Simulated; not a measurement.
# Al3BC (P6_3/mmc) at 2 levels of theory

One geometry, relaxed with PBE; plane waves with PAW potentials, scalar-relativistic. No spin polarisation. Gaps are the least over mesh and band path; pressure is positive in compression.

```xyz
10
Lattice="3.5006 0.0000 0.0000 -1.7503 3.0316 0.0000 0.0000 0.0000 11.5631" Properties=species:S:1:pos:R:3 pbc="T T T"
Al    1.7503    1.0105   10.6881
Al    0.0000    2.0211    0.8751
Al    0.0000    2.0211    4.9065
Al    1.7503    1.0105    6.6566
Al    0.0000    0.0000    8.6724
Al    0.0000    0.0000    2.8908
B     0.0000    0.0000    0.0000
B     0.0000    0.0000    5.7816
C     0.0000    2.0211    2.8908
C     1.7503    1.0105    8.6724
```

```json
{"level": "PBE", "cutoff (eV)": "420", "k mesh": "12×12×4", "gap (eV)": "0.46", "pressure (GPa)": "0.0"}
```

**Question.** What comes out on the same cell with LDA?

**Answer.**
```
level  cutoff (eV)   k mesh  gap (eV)  pressure (GPa)
  LDA          420  12×12×4      0.44            -5.6
```

It was relaxed from a Materials Project cell.

Wall-clock times with 10 atoms in the input, where recorded: PBE cell relaxation, 60 s; LDA single point, 2.5 min; PBE single point, 2.6 min. They ran on one thread of Arm Neoverse V2. Each time covers all that its run computed. The hosts were shared, and the program was a development build.
